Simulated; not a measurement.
## Cd$_{2}$SeS: enthalpy against pressure

Cd$_{2}$SeS, P3m1, a = 4.251 Å, c = 6.930 Å. The structure is a Materials Project entry; whether it is the stable form wasn't checked. The program: r2SCAN, PAW, 500 eV, Γ-centred 6×6×4 mesh on 4 atoms, Gaussian smearing 0.02 eV; no spin polarisation. Cell and atoms are relaxed at each pressure, and no other structure is tried, so the rows at high pressure may lie past a change of phase. y is the enthalpy over the state at zero pressure; there V0 = 27.112 Å³/atom. The pressures are the targets, met within 0.05 GPa.

| P (GPa) | y (eV/atom) |
| --- | --- |
| -2.0 | -0.3447 |
| 0.0 | 0.0000 |
| 2.0 | 0.3324 |
| 5.0 | 0.8123 |
| 10.0 | ? |
| 20.0 | 2.9847 |
| 40.0 | 5.4876 |

Question: Fit y = c1 P + c2 P² + c3 P³ to the other rows, say what c1 and c2 mean, and predict the missing value.

Answer: Least squares on the rows shown. y = 0.16840 P − 0.0011376 P² + 8.9371×10⁻⁶ P³. Since dH/dP = V, c1 is V0: 0.16840 eV/GPa × 160.2 = 26.978 Å³ against 27.112; c2 = −V0/(2B0) gives B0 = 74 GPa, where a Birch–Murnaghan fit to the volumes of the same runs (not shown) gives 57 GPa: a cubic over this range folds the higher terms into c2. At P = 10.0 the fit asked for gives 1.5792 eV/atom. The run gave 1.5720 eV/atom, so the fit is 0.0072 eV/atom too high, 0.12 % of the span of the series, against an rms of 0.0018 eV/atom on the fitted rows. With a term in P⁴ added, a fit to the same known rows predicts 1.5707 eV/atom, so most of the miss is curvature that the known rows already hold.

The mesh isn't the same in all rows (6×6×4, 12×12×4).

Time and hardware: 14 of the runs behind this (inputs of 4 atoms) needed 26 s to 4.6 min of wall time each (median 58 s), on one thread of Intel Xeon 6975P-C (Granite Rapids) or Intel Xeon Platinum 8488C (Sapphire Rapids). Among them: r2SCAN cell relaxation, 80 s. Launch command: `dft run input.yaml --threads 1 --pin off --max-ram 2560MiB --backend cpu --events-out ev --progress --plain --runs-dir out`. The hosts were shared with other jobs. The program was a development build.
